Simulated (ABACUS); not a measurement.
Runs of ABACUS 3.10.1 on GaAgS2. It takes space group I-42d (No. 122, tetragonal). The conventional cell has a = 5.754 Å, b = 5.754 Å, c = 10.295 Å, α = 90.00°, β = 90.00°, γ = 90.00°. Ag (site symmetry -4) is surrounded by 4 S at 2.60 Å. Ga (site symmetry -4) has 4 S at 2.24 Å as nearest neighbours. Around S (site symmetry 2) lie 2 Ga at 2.24 Å. 

| potentials or basis | cell | cutoff (eV) | SCF threshold on the density | eigensolver | gap on the mesh (eV) | pressure (GPa) | largest force (eV/Å) |
| --- | --- | --- | --- | --- | --- | --- | --- |
| PseudoDojo NC SR 0.4.1 PBE standard, plane waves | atoms moved at random, drawn with an rms of 0.05 Å | 1116 | 1e-08 | dav | 1.40 | 4.3 | 1.66 |
| PseudoDojo NC SR 0.4.1 PBE standard, plane waves | as given | 1116 | 1e-08 | dav | 1.39 | 4.1 | 1.08 |
| PseudoDojo NC SR 0.4.1 PBE standard, DZP LCAO (the cutoffs set its grid) | atoms moved at random, drawn with an rms of 0.05 Å | 1361 | 1e-07 | genelpa | 1.54 | 5.8 | 1.96 |
| PseudoDojo NC SR 0.4.1 PBE standard, DZP LCAO (the cutoffs set its grid) | as given | 1361 | 1e-07 | genelpa | 1.53 | 5.6 | (b) |
| PseudoDojo NC SR 0.4.1 PBE standard, TZDP LCAO (the cutoffs set its grid) | as given | 1361 | 1e-07 | genelpa | 1.44 | (a) | 1.13 |

Alike in all rows: task single point; level PBE; no spin polarisation; k mesh 7 × 7 × 7; smearing fermi-dirac 0.05 eV.

Problem. Estimate the missing entries.

Solution. (a) 4.6; (b) 1.31.

Caveats: forces of over 1 eV/Å show positions far from the minimum, so gaps and moduli don't describe the material at rest (some runs); the atomic orbitals were generated for these runs and aren't a published set (some runs); the basis of atomic orbitals isn't converged, which shifts pressures, moduli and gaps (some runs); an odd mesh through Γ misses points on the zone boundary, where band edges often lie (some runs).

A k mesh can miss the band edges, and the runs leave out spin-orbit coupling on Ag, Ga.

Time and hardware: 5 timed runs behind this (PBE single point; inputs of 8 atoms) needed 20 s to 8.1 min of wall time each (median 44 s), on 4 MPI ranks of AMD EPYC 9R45 (Zen 5) or Intel Xeon Platinum 8488C (Sapphire Rapids). Launch command: `OMP_NUM_THREADS=1 mpirun -np 4 abacus > log`. The hosts were shared, so the times are rough.
